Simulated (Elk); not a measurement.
**BeSe: Kohn–Sham core eigenvalues**

```yaml
crystal:
  lattice:
    - [0.00000, 2.58397, 2.58397]
    - [2.58397, 0.00000, 2.58397]
    - [2.58397, 2.58397, 0.00000]
  atoms:
    - { symbol: Be, position: [0.00000, 0.00000, 0.00000] }
    - { symbol: Se, position: [0.75000, 0.75000, 0.75000] }
```

Atom numbers follow the list: Be1, Se2.

Structure from Materials Project entry mp-1541 (possibly hypothetical), not relaxed further.

Level of theory: DFT, PBE, all-electron APW+lo, Dirac cores, scalar-relativistic bands in Elk 11.2.3 with local patches.

The runs use a Γ-centred 9×9×9 k mesh, Fermi–Dirac smearing of 0.0272 eV, R·Kmax = 8 on the mean sphere radius, lmax = 10, no spin polarisation; no run of a second program bears this one out, and levels, gaps and moments can depend on Elk's basis and start.

Levels are Kohn–Sham eigenvalues in eV below the valence-band top. Cores are solved by the Dirac equation on point nuclei, without Breit or QED terms; the bands are scalar-relativistic. These are initial-state values: measured binding energies are usually larger (except deep s levels of the heaviest atoms), while splittings and shifts carry over better.

Se2 (sphere radius 2.21 bohr, 32.07 e inside): 1s 12494.5, 2s 1600.01, 2p1/2 1434.66, 2p3/2 1392.90, 3s 206.98, 3p1/2 150.44, 3p3/2 144.57

Question: List the core levels of Be1.

Answer: 1s 99.81.

Shifts from these values (positive: deeper below the valence-band top) under changes of the run:

```tsv
change	Be1 1s (eV)	Se2 1s (eV)	Se2 3p3/2 (eV)
volume scaled by 1.06	?	-0.05	-0.08
volume scaled by 0.9405	?	+0.07	+0.10
```

Question: Fill in "Be1 1s (eV)" for the row "volume scaled by 1.06".

Answer: +0.16.

Question: Fill in "Be1 1s (eV)" for the row "volume scaled by 0.9405".

Answer: -0.16.

Run times: 3 timed runs behind this (inputs of 2 atoms) took 52 to 90 s of wall time each, on one thread of Arm Neoverse N1 (where recorded). Launch command of the longest: `OMP_NUM_THREADS=1 elk`. Some hosts were shared, so the times are rough.
